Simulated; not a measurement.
**Quadrupolar parameters in Sc₂CdSe₄**

The cell is a Materials Project structure (computed, not necessarily an observed phase), taken as it stands.

Space group Fd-3m:1 (No. 227); a = 11.2909 Å.

| site | Wyckoff | site symmetry | x | y | z |
| --- | --- | --- | --- | --- | --- |
| Sc | 16d | .-3m | 0.1250 | 0.3750 | 0.8750 |
| Cd | 8a | -43m | 0.7500 | 0.7500 | 0.2500 |
| Se | 32e | .3m | 0.8848 | 0.6152 | 0.1152 |

One atom of each set is listed; the run and its k-mesh use a cell of 14 atoms with edges of 7.98, 7.98, 7.98 Å.

Method: Kohn–Sham DFT, r2SCAN, plane waves and PAW, scalar-relativistic, 500 eV cutoff, Γ-centred 5×5×5 k-points, Fermi–Dirac smearing 0.02 eV.

Conventions: |V_zz| ≥ |V_yy| ≥ |V_xx|, η = (V_xx − V_yy)/V_zz, C_Q = eQV_zz/h.

45Sc: I = 7/2, Q = -220.0 mb. Nuclear quadrupole moments: year-2017 set (Pyykkö).

```csv
site,atoms,first shell,V_zz (10²¹ V/m²),η,C_Q (MHz)
Sc,4,6 Se at 2.72 Å,-0.030,0.00,0.160
Cd,2,4 Se at 2.64 Å,0.00,–,–
Se,8,"1 Cd at 2.64 Å, 3 Sc at 2.72 Å",10.38,0.00,–
```

An axis of threefold or higher order runs through Sc and Se, so V_zz lies along it and η is zero. Cd sits on a cubic site, where every gradient vanishes.

Cd, Se have no stable isotope with a ground-state quadrupole moment in the table, so no C_Q is given.

Without spin–orbit coupling (the program notes it for Cd) the gradients can shift by some per cent, and by up to a factor of two, as the program warns. With a gap of 0.9 eV on this mesh, small gradients can still move by 0.1 × 10²¹ V/m² or more as the k-mesh gets denser.

The run took 34 s of wall time (34 s of CPU time) and 1.8 GiB at its peak, on 1 thread of AMD EPYC 9R45 96-Core Processor (Zen 5) (x86_64; 48 cores open to the job, memory cap 2.5 GiB, no GPU), a shared host with a load of 0.7 a core.
